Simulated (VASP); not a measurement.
# AlAs (F-43m) in VASP: further runs, part 2 of 3

VASP 6.6.1. Earlier steps stand in the parts before.

### Step 3. G0W0 quasiparticle levels, PBE

Input file POSCAR:

```
AlAs
1.0
    0.0000000000      2.8304000000      2.8304000000
    2.8304000000      0.0000000000      2.8304000000
    2.8304000000      2.8304000000      0.0000000000
As Al
1 1
Direct
    0.7500000000      0.7500000000      0.7500000000
    0.0000000000      0.0000000000      0.0000000000
```

Input file INCAR.step1:

```
  ALGO = Fast
  EDIFF = 1E-8
  ENCUT = 450
  GGA = PE
  ISMEAR = 0
  LASPH = True
  LCHARG = False
  LREAL = False
  LWAVE = True
  NELM = 80
  PREC = Accurate
  SIGMA = 0.01
```

Input file INCAR.step2:

```
  ALGO = Exact
  EDIFF = 1E-8
  ENCUT = 450
  GGA = PE
  ISMEAR = 0
  ISTART = 1
  LASPH = True
  LCHARG = False
  LOPTICS = True
  LREAL = False
  LWAVE = True
  NBANDS = 17
  NELM = 1
  PREC = Accurate
  SIGMA = 0.01
```

Input file INCAR.step3:

```
  ALGO = EVGW0
  EDIFF = 1E-8
  ENCUT = 450
  ENCUTGW = 50
  GGA = PE
  ISMEAR = 0
  ISTART = 1
  LASPH = True
  LCHARG = False
  LREAL = False
  LWAVE = False
  NBANDS = 17
  NBANDSGW = 12
  NELMGW = 1
  NOMEGA = 48
  PREC = Accurate
  PRECFOCK = Fast
  SIGMA = 0.01
```

Input file KPOINTS:

```
k-points
0
Gamma
  3 3 3
```

Potentials or basis: VASP PAW PBE potentials, release 64 (As_GW, Al_GW).

Launch:

```bash
$ cat potpaw_PBE.64/As_GW/POTCAR potpaw_PBE.64/Al_GW/POTCAR > POTCAR
$ cp INCAR.step1 INCAR
$ mpirun -np 1 vasp_std > vasp.out
$ cp INCAR.step2 INCAR
$ mpirun -np 1 vasp_std > vasp.out
$ cp INCAR.step3 INCAR
$ mpirun -np 1 vasp_std > vasp.out
```

OUTCAR:

```text
EDIFF = 1E-8
   ENCUT = 450
   ENCUTGW = 50
   GGA = PE
   ISMEAR = 0
   ISTART = 1
   LASPH = True
   LREAL = False
   NELMGW = 1
   PREC = Accurate
   PRECFOCK = Fast

 Found      4 irreducible k-points:

 Following reciprocal coordinates:
            Coordinates               Weight
  0.000000  0.000000  0.000000      1.000000
  0.333333  0.000000  0.000000      8.000000
  0.333333  0.333333  0.000000      6.000000
 -0.333333  0.333333  0.000000     12.000000
   k-points           NKPTS =      4   k-points in BZ     NKDIM =     27   number of bands    NBANDS=     17
   number of dos      NEDOS =    301   number of ions     NIONS =      2
   total plane-waves  NPLWV =  21952
   dimension x,y,z NGX =    28 NGY =   28 NGZ =   28
   dimension x,y,z NGXF=    56 NGYF=   56 NGZF=   56
   ions per type =               1   1
   NGX,Y,Z   is equivalent  to a cutoff of  11.63, 11.63, 11.63 a.u.
   NGXF,Y,Z  is equivalent  to a cutoff of  23.26, 23.26, 23.26 a.u.
 SYSTEM =  unknown system
   PREC   = accura    normal or accurate (medium, high low for compatibility)
   ISTART =      1    job   : 0-new  1-cont  2-samecut
   ICHARG =      0    charge: 1-file 2-atom 10-const
   ISPIN  =      1    spin polarized calculation?
   LNONCOLLINEAR =      F non collinear calculations
   LSORBIT =      F    spin-orbit coupling
   LASPH  =      T    aspherical Exc in radial PAW
   ENCUT  =  450.0 eV  33.07 Ry    5.75 a.u.   6.92  6.92  6.92*2*pi/ulx,y,z
   NELM   =     60;   NELMIN=  2; NELMDL=  0     # of ELM steps
   EDIFF  = 0.1E-07   stopping-criterion for ELM
   LREAL  =      F    real-space projection
   EDIFFG = 0.1E-06   stopping-criterion for IOM
   NSW    =      0    number of steps for IOM
   IBRION =     -1    ionic relax: 0-MD 1-quasi-New 2-CG
   NFREE  =      0    steps in history (QN), initial steepest desc. (CG)
   ISIF   =      0    stress and relaxation
   ISYM   =      3    0-nonsym 1-usesym 2-fastsym
   POTIM  = 0.5000    time-step for ionic-motion
   TEBEG  =    0.0;   TEEND  =   0.0 temperature during run
   PSTRESS=    0.0 pullay stress
   NELECT =       8.0000    total number of electrons
   NUPDOWN=      -1.0000    fix difference up-down
   EMIN   =  10.00;   EMAX   =-10.00  energy-range for DOS
   EFERMI =   0.00;   METHOD = LEGACY
   ISMEAR =     0;   SIGMA  =   0.01  broadening in eV -4-tet -1-fermi 0-gaus
   EFERMI_NEDOS =   21; number of points for ismear=-14 and -15
   IALGO  =     38    algorithm
   IMIX   =      4    mixing-type and parameters
     AMIX     =   0.40;   BMIX     =  1.00
     AMIX_MAG =   1.60;   BMIX_MAG =  1.00
  volume/ion in A,a.u.               =      22.67       153.02
  Fermi-wavevector in a.u.,A,eV,Ry     =   0.918150  1.735052 11.469706  0.843000
  Thomas-Fermi vector in A             =   2.043199
   LORBIT       =      0    0 simple, 1 ext, 2 COOP (PROOUT), +10 PAW based schemes
   GGA     = PE    functional components
   LHFCALC =     T    Hartree Fock is set to
   PRECFOCK=fast      Normal, Fast or Accurate (Low or Medium for compatibility)
   ENCUT4O =  -1.0   cutoff for four orbital integrals eV
   NKREDX  =     1    reduce k-point grid by
   NKREDY  =     1    reduce k-point grid by
   NKREDZ  =     1    reduce k-point grid by
   AEXX    =    1.0000 exact exchange contribution
   HFSCREEN=    0.0000 screening length (either q_TF or 0.3 A-1)
   HFSCREENC=   0.0000 screening length for correlation (either q_TF or 0.3 A-1)
   ENCUTFOCK=  -1.0 apply spherical cutoff to Coloumb kernel
   IVDW    =     0    specifies the selected vdW correction
   LEPSILON=     F    determine dielectric tensor
   LRPA    =     F    only Hartree local field effects (RPA)
   LRPAFORCE           =     F    calculate RPA forces
   ENCUTGW             =  50.0    cutoff for response function in eV
   ENCUTGWSOFT         =  40.0    soft cutoff for Coulomb kernel in GW response function in eV
   ENCUTLF             =  -1.0    cutoff for local field effects
   NELMGW              =     1    number of iterations in solving QP/BSE equation
   NELMHF              =     1    number of iterations in the inner HF iteration
   NKREDLFX            =     1    NKREDLFY  =   1   NKREDLFZ  =   1
 non-spin polarized calculation
 Gauss-broadening in eV      SIGMA  =   0.01
  energy-cutoff  :      450.00
  volume of cell :       45.35
 maximum number of plane-waves:      1002
  NGX = 16; NGY = 16; NGZ = 16
   NGX = 13   NGY = 13   NGZ = 13
 maximum number of plane-waves:        39
 NGX is ok and might be reduce to    10

 QP shifts <psi_nk| G(iteration)W_0 |psi_nk>: iteration 1
 for sc-GW calculations column KS-energies equals QP-energies in previous step
 and V_xc(KS)=  KS-energies - (<T + V_ion + V_H > + <T+V_H+V_ion>^1  + <V_x>^1)

 k-point   1 :       0.0000    0.0000    0.0000
  band No.  KS-energies  QP-energies   sigma(KS)   V_xc(KS)     V^pw_x(r,r')   Z            occupation Imag(sigma)

      1      -8.3335      -8.3923     -10.9634     -10.8836     -17.8583       0.7373       2.0000       1.3856
      2       3.5352       3.7630     -11.0039     -11.2966     -13.6193       0.7782       2.0000       0.0849
      3       3.5352       3.7630     -11.0039     -11.2966     -13.6193       0.7782       2.0000       0.0849
      4       3.5352       3.7630     -11.0039     -11.2966     -13.6193       0.7782       2.0000       0.0849
      5       5.5669       6.5998      -8.5940      -9.9194      -5.1830       0.7793       0.0000      -0.0824
      6       7.7457       8.6064      -8.0082      -9.1275      -4.4303       0.7689       0.0000      -0.1129
      7       7.7457       8.6064      -8.0082      -9.1275      -4.4303       0.7689       0.0000      -0.1129
      8       7.7457       8.6064      -8.0082      -9.1275      -4.4303       0.7689       0.0000      -0.1129
      9      12.3652      13.0384      -6.6022      -7.4384      -2.1530       0.8051       0.0000      -0.3750
     10      12.4762      13.5644      -7.6488      -9.0745      -3.6484       0.7632       0.0000      -0.2185
     11      12.4762      13.5644      -7.6488      -9.0745      -3.6484       0.7632       0.0000      -0.2185
     12      14.9039      15.7304      -6.5016      -7.5650      -1.9594       0.7772       0.0000      -0.5700
[... 36 lines left out ...]
      1      -6.4707      -6.3203     -11.5220     -11.7396     -17.8755       0.6912       2.0000       0.9283
      2      -1.5717      -1.7296     -10.1880      -9.9715     -13.9439       0.7291       2.0000       0.2489
      3      -0.0239      -0.1818      -9.8663      -9.6573     -12.8616       0.7557       2.0000       0.1632
      4       1.9771       2.0204     -10.5920     -10.6486     -13.3800       0.7655       2.0000       0.1045
      5       6.0685       6.7018      -7.5338      -8.3442      -4.1209       0.7814       0.0000      -0.0867
      6       9.8457      10.8027      -8.2046      -9.4415      -4.5482       0.7737       0.0000      -0.1720
      7      10.7797      11.7771      -7.9930      -9.3165      -3.8466       0.7536       0.0000      -0.2408
      8      11.0997      12.1455      -8.1695      -9.5561      -3.9735       0.7542       0.0000      -0.2513
      9      11.4261      12.4149      -7.9610      -9.2668      -3.8189       0.7572       0.0000      -0.2498
     10      12.3724      13.3593      -7.5884      -8.8635      -3.5306       0.7739       0.0000      -0.2799
     11      17.8105      18.9602      -6.5390      -8.0199      -2.0343       0.7763       0.0000      -0.7185
     12      18.2421      19.3846      -6.6720      -8.1484      -2.0993       0.7738       0.0000      -0.7891
```

It took 11 s on 1 thread of Intel Xeon 6975P-C (Granite Rapids), shared host; peak memory 0.28 GiB.

The run converged, but some of its settings lie outside the range that counts as converged, so its numbers aren't taken as properties of the crystal.

What came out:

```yaml
Band_gap_on_the_k_mesh_mean-field_level: 1.92 eV, indirect (least direct gap 2.03 eV)
Quasiparticle_gap: 2.26 eV
Least_direct_quasiparticle_gap: 2.84 eV
```

Caveat: the k mesh is coarse (spacing up to 0.64 Å⁻¹), so the values aren't converged; bands, screening cutoff and mesh are small and nothing is extrapolated, so the quasiparticle values aren't converged; an odd mesh through Γ misses points on the zone boundary, where band edges often lie.

### Step 4. G0W0 quasiparticle levels, PBE

POSCAR is that of step 3.

INCAR.step1 is that of step 3.

INCAR.step2 is that of step 3.

INCAR.step3: that of step 3 with these lines changed.

```diff
@@ -3,3 +3,3 @@
   ENCUT = 450
-  ENCUTGW = 50
+  ENCUTGW = 150
   GGA = PE
```

KPOINTS is that of step 3.

Potentials or basis: VASP PAW PBE potentials, release 64 (As_GW, Al_GW).

Launch:

```bash
$ cat potpaw_PBE.64/As_GW/POTCAR potpaw_PBE.64/Al_GW/POTCAR > POTCAR
$ cp INCAR.step1 INCAR
$ mpirun -np 1 vasp_std > vasp.out
$ cp INCAR.step2 INCAR
$ mpirun -np 1 vasp_std > vasp.out
$ cp INCAR.step3 INCAR
$ mpirun -np 1 vasp_std > vasp.out
```

OUTCAR:

```text
EDIFF = 1E-8
   ENCUT = 450
   ENCUTGW = 150
   GGA = PE
   ISMEAR = 0
   ISTART = 1
   LASPH = True
   LREAL = False
   NELMGW = 1
   PREC = Accurate
   PRECFOCK = Fast

 Found      4 irreducible k-points:

 Following reciprocal coordinates:
            Coordinates               Weight
  0.000000  0.000000  0.000000      1.000000
  0.333333  0.000000  0.000000      8.000000
  0.333333  0.333333  0.000000      6.000000
 -0.333333  0.333333  0.000000     12.000000
   k-points           NKPTS =      4   k-points in BZ     NKDIM =     27   number of bands    NBANDS=     17
   number of dos      NEDOS =    301   number of ions     NIONS =      2
   total plane-waves  NPLWV =  21952
   dimension x,y,z NGX =    28 NGY =   28 NGZ =   28
   dimension x,y,z NGXF=    56 NGYF=   56 NGZF=   56
   ions per type =               1   1
   NGX,Y,Z   is equivalent  to a cutoff of  11.63, 11.63, 11.63 a.u.
   NGXF,Y,Z  is equivalent  to a cutoff of  23.26, 23.26, 23.26 a.u.
 SYSTEM =  unknown system
   PREC   = accura    normal or accurate (medium, high low for compatibility)
   ISTART =      1    job   : 0-new  1-cont  2-samecut
   ICHARG =      0    charge: 1-file 2-atom 10-const
   ISPIN  =      1    spin polarized calculation?
   LNONCOLLINEAR =      F non collinear calculations
   LSORBIT =      F    spin-orbit coupling
   LASPH  =      T    aspherical Exc in radial PAW
   ENCUT  =  450.0 eV  33.07 Ry    5.75 a.u.   6.92  6.92  6.92*2*pi/ulx,y,z
   NELM   =     60;   NELMIN=  2; NELMDL=  0     # of ELM steps
   EDIFF  = 0.1E-07   stopping-criterion for ELM
   LREAL  =      F    real-space projection
   EDIFFG = 0.1E-06   stopping-criterion for IOM
   NSW    =      0    number of steps for IOM
   IBRION =     -1    ionic relax: 0-MD 1-quasi-New 2-CG
   NFREE  =      0    steps in history (QN), initial steepest desc. (CG)
   ISIF   =      0    stress and relaxation
   ISYM   =      3    0-nonsym 1-usesym 2-fastsym
   POTIM  = 0.5000    time-step for ionic-motion
   TEBEG  =    0.0;   TEEND  =   0.0 temperature during run
   PSTRESS=    0.0 pullay stress
   NELECT =       8.0000    total number of electrons
   NUPDOWN=      -1.0000    fix difference up-down
   EMIN   =  10.00;   EMAX   =-10.00  energy-range for DOS
   EFERMI =   0.00;   METHOD = LEGACY
   ISMEAR =     0;   SIGMA  =   0.01  broadening in eV -4-tet -1-fermi 0-gaus
   EFERMI_NEDOS =   21; number of points for ismear=-14 and -15
   IALGO  =     38    algorithm
   IMIX   =      4    mixing-type and parameters
     AMIX     =   0.40;   BMIX     =  1.00
     AMIX_MAG =   1.60;   BMIX_MAG =  1.00
  volume/ion in A,a.u.               =      22.67       153.02
  Fermi-wavevector in a.u.,A,eV,Ry     =   0.918150  1.735052 11.469706  0.843000
  Thomas-Fermi vector in A             =   2.043199
   LORBIT       =      0    0 simple, 1 ext, 2 COOP (PROOUT), +10 PAW based schemes
   GGA     = PE    functional components
   LHFCALC =     T    Hartree Fock is set to
   PRECFOCK=fast      Normal, Fast or Accurate (Low or Medium for compatibility)
   ENCUT4O =  -1.0   cutoff for four orbital integrals eV
   NKREDX  =     1    reduce k-point grid by
   NKREDY  =     1    reduce k-point grid by
   NKREDZ  =     1    reduce k-point grid by
   AEXX    =    1.0000 exact exchange contribution
   HFSCREEN=    0.0000 screening length (either q_TF or 0.3 A-1)
   HFSCREENC=   0.0000 screening length for correlation (either q_TF or 0.3 A-1)
   ENCUTFOCK=  -1.0 apply spherical cutoff to Coloumb kernel
   IVDW    =     0    specifies the selected vdW correction
   LEPSILON=     F    determine dielectric tensor
   LRPA    =     F    only Hartree local field effects (RPA)
   LRPAFORCE           =     F    calculate RPA forces
   ENCUTGW             = 150.0    cutoff for response function in eV
   ENCUTGWSOFT         = 120.0    soft cutoff for Coulomb kernel in GW response function in eV
   ENCUTLF             =  -1.0    cutoff for local field effects
   NELMGW              =     1    number of iterations in solving QP/BSE equation
   NELMHF              =     1    number of iterations in the inner HF iteration
   NKREDLFX            =     1    NKREDLFY  =   1   NKREDLFZ  =   1
 non-spin polarized calculation
 Gauss-broadening in eV      SIGMA  =   0.01
  energy-cutoff  :      450.00
  volume of cell :       45.35
 maximum number of plane-waves:      1002
  NGX = 16; NGY = 16; NGZ = 16
   NGX = 13   NGY = 13   NGZ = 13
 maximum number of plane-waves:       194

 QP shifts <psi_nk| G(iteration)W_0 |psi_nk>: iteration 1
 for sc-GW calculations column KS-energies equals QP-energies in previous step
 and V_xc(KS)=  KS-energies - (<T + V_ion + V_H > + <T+V_H+V_ion>^1  + <V_x>^1)

 k-point   1 :       0.0000    0.0000    0.0000
  band No.  KS-energies  QP-energies   sigma(KS)   V_xc(KS)     V^pw_x(r,r')   Z            occupation Imag(sigma)

      1      -8.3335      -8.4161     -10.9957     -10.8836     -17.8583       0.7374       2.0000       1.3848
      2       3.5352       3.7222     -11.0554     -11.2966     -13.6193       0.7751       2.0000       0.0843
      3       3.5352       3.7222     -11.0554     -11.2966     -13.6193       0.7751       2.0000       0.0843
      4       3.5352       3.7222     -11.0554     -11.2966     -13.6193       0.7751       2.0000       0.0843
      5       5.5669       6.6337      -8.5490      -9.9194      -5.1830       0.7785       0.0000      -0.0814
      6       7.7457       8.6190      -7.9908      -9.1275      -4.4303       0.7682       0.0000      -0.1126
      7       7.7457       8.6190      -7.9908      -9.1275      -4.4303       0.7682       0.0000      -0.1126
      8       7.7457       8.6190      -7.9908      -9.1275      -4.4303       0.7682       0.0000      -0.1126
      9      12.3652      13.0587      -6.5748      -7.4384      -2.1530       0.8030       0.0000      -0.3631
     10      12.4762      13.5718      -7.6369      -9.0745      -3.6484       0.7620       0.0000      -0.2180
     11      12.4762      13.5718      -7.6369      -9.0745      -3.6484       0.7620       0.0000      -0.2180
     12      14.9039      15.7541      -6.4710      -7.5650      -1.9594       0.7772       0.0000      -0.5609
[... 36 lines left out ...]
      1      -6.4707      -6.3599     -11.5791     -11.7396     -17.8755       0.6908       2.0000       0.9322
      2      -1.5717      -1.7499     -10.2166      -9.9715     -13.9439       0.7272       2.0000       0.2492
      3      -0.0239      -0.1941      -9.8831      -9.6573     -12.8616       0.7538       2.0000       0.1645
      4       1.9771       1.9928     -10.6280     -10.6486     -13.3800       0.7633       2.0000       0.1045
      5       6.0685       6.7225      -7.5068      -8.3442      -4.1209       0.7811       0.0000      -0.0861
      6       9.8457      10.8126      -8.1903      -9.4415      -4.5482       0.7728       0.0000      -0.1720
      7      10.7797      11.7940      -7.9699      -9.3165      -3.8466       0.7532       0.0000      -0.2407
      8      11.0997      12.1580      -8.1517      -9.5561      -3.9735       0.7535       0.0000      -0.2512
      9      11.4261      12.4268      -7.9445      -9.2668      -3.8189       0.7567       0.0000      -0.2495
     10      12.3724      13.3647      -7.5809      -8.8635      -3.5306       0.7737       0.0000      -0.2800
     11      17.8105      18.9674      -6.5281      -8.0199      -2.0343       0.7754       0.0000      -0.7112
     12      18.2421      19.3995      -6.6538      -8.1484      -2.0993       0.7744       0.0000      -0.7818
```

Wall time 12 s (1 thread of Intel Xeon 6975P-C (Granite Rapids), shared host); peak memory 0.27 GiB.

These settings aren't checked as converged: the numbers below hold their error.

Results:

| Quantity | Value |
| --- | --- |
| Band gap on the k mesh, mean-field level | 1.92 eV, indirect (least direct gap 2.03 eV) |
| Quasiparticle gap | 2.32 eV |
| Least direct quasiparticle gap | 2.91 eV |

Caveat: the k mesh is coarse (spacing up to 0.64 Å⁻¹), so the values aren't converged; bands, screening cutoff and mesh are small and nothing is extrapolated, so the quasiparticle values aren't converged; an odd mesh through Γ misses points on the zone boundary, where band edges often lie.

[end of part 2 of 3]
